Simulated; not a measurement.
Runs of the program on BeSe. The structure is cubic, space group F-43m (No. 216). Conventional cell: a = 5.070 Å, b = 5.070 Å, c = 5.070 Å, α = 90.00°, β = 90.00°, γ = 90.00°. Around Se (site symmetry -43m) lie 4 Be at 2.20 Å. Be (site symmetry -43m) is surrounded by 4 Se at 2.20 Å.

```csv
task,level,spin,cell,k mesh,cutoff (eV),smearing,points for each segment of the path,atoms under strain,gap on the mesh (eV),pressure (GPa),relaxed volume (Å³/atom)
relaxation of cell and atoms,RPBE+D3(BJ),off,relaxed,9 × 9 × 9,420,fermi-dirac 0.05 eV,-,-,2.51,0.0,15.02
band structure,revPBE,off,as given,9 × 9 × 9,420,fermi-dirac 0.05 eV,14,-,2.69,(b),-
elastic constants,LDA,off,as given,7 × 7 × 7,420,fixed,-,clamped,2.53,0.6,-
relaxation of cell and atoms,PBEsol+D4,off,relaxed,9 × 9 × 9,420,fermi-dirac 0.05 eV,-,-,2.51,0.0,16.57
band structure,r2SCAN,off,as given,9 × 9 × 9,500,fermi-dirac 0.05 eV,14,-,3.09,4.8,-
single point,PBE,off,as given,9 × 9 × 9,420,gaussian 0.012 eV,-,-,2.62,5.4,-
Born charges and dielectric tensor,LDA,off,as given,9 × 9 × 9,420,fixed,-,-,2.47,-,-
relaxation of cell and atoms,RPBE,off,relaxed,9 × 9 × 9,420,fermi-dirac 0.05 eV,-,-,2.91,0.0,17.81
relaxation of cell and atoms,BLYP,off,relaxed,9 × 9 × 9,420,fermi-dirac 0.05 eV,-,-,3.07,0.0,18.00
band structure,PBEsol,"SOC, no magnetisation",as given,7 × 7 × 7,420,fermi-dirac 0.05 eV,14,-,2.38,(a),-
relaxation of cell and atoms,RPBE+D4,off,relaxed,9 × 9 × 9,420,fermi-dirac 0.05 eV,-,-,2.75,0.0,16.50
band structure,BLYP,off,as given,9 × 9 × 9,420,fermi-dirac 0.05 eV,14,-,2.89,8.4,-
```

Alike in all rows: potentials or basis built-in PAW.

Estimate the missing entries.

(a) 3.0; (b) 7.1.

Caveats: the PAW data sets come from PBE, with cores solved anew for the run's functional, which leaves a small shift of forces and pressure (some runs); odd divisions of the mesh miss points on the zone boundary, where band edges often lie, so the gap on the mesh can be too wide (some runs); the plane-wave basis is chosen anew once the cell has moved, so the energies of steps on either side of that aren't comparable (some runs); the k mesh misses the band edges, so the gap on the mesh is wider than the one along the path (some runs); the volume moved by +11 % from the deposited cell, more than functionals usually miss (some runs).

A k mesh can miss the band edges, and rows without SOC leave out spin-orbit coupling on Se.

Timing: 12 timed runs behind this (inputs of 2 atoms) took 2 to 41 s of wall time each (median 9.5 s), on 2 threads of Intel Xeon at 2.5 GHz (Skylake/Cascade Lake). Among them: PBE single point, 2 s; BLYP band structure, 4.6 s; RPBE+D4 cell relaxation, 7.8 s; LDA elastic-constant run, 9.7 s; RPBE cell relaxation, 11 s; PBEsol band structure with spin-orbit coupling, 15 s. Launch command: `dft run input.yaml --threads 2 --pin off --max-ram 5632MiB --backend cpu --events-out ev --progress --plain --runs-dir out`. The times give a sense of scale, and aren't a controlled comparison. The hosts were shared with other jobs. The program was a development build.
